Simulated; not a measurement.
Crystal: CaH2O2 (Portlandite).

```
CELL_PARAMETERS angstrom
3.58900 0.00000 0.00000
-1.79450 3.10817 0.00000
0.00000 0.00000 4.91100
ATOMIC_POSITIONS crystal
Ca 0.00000 0.00000 0.00000
O 0.66667 0.33333 0.23410
O 0.33333 0.66667 0.76590
H 0.66667 0.33333 0.42850
H 0.33333 0.66667 0.57150
```

Program: an electronic-structure code. Alike in all runs: potentials or basis built-in PAW; no spin polarisation; cell as given; k mesh 9 × 9 × 6; cutoff (eV) 420.

Problem. Order these runs on this cell by their pressure, lowest first.
A. level PBEsol; smearing gaussian 0.1 eV
B. level LDA; smearing fermi-dirac 0.05 eV
C. level PBE; smearing gaussian 0.1 eV

Solution. B (-2.6 GPa), A (0.2 GPa), C (2.7 GPa).

Caveats: the PAW data sets come from PBE, with cores solved anew for the run's functional, which leaves a small shift of forces and pressure (some runs).

Cost: 3 timed runs behind this (inputs of 5 atoms) needed 1.5 to 1.8 s of wall time each, on 2 threads of Arm Neoverse V2. The hosts were shared, and the program was a development build.
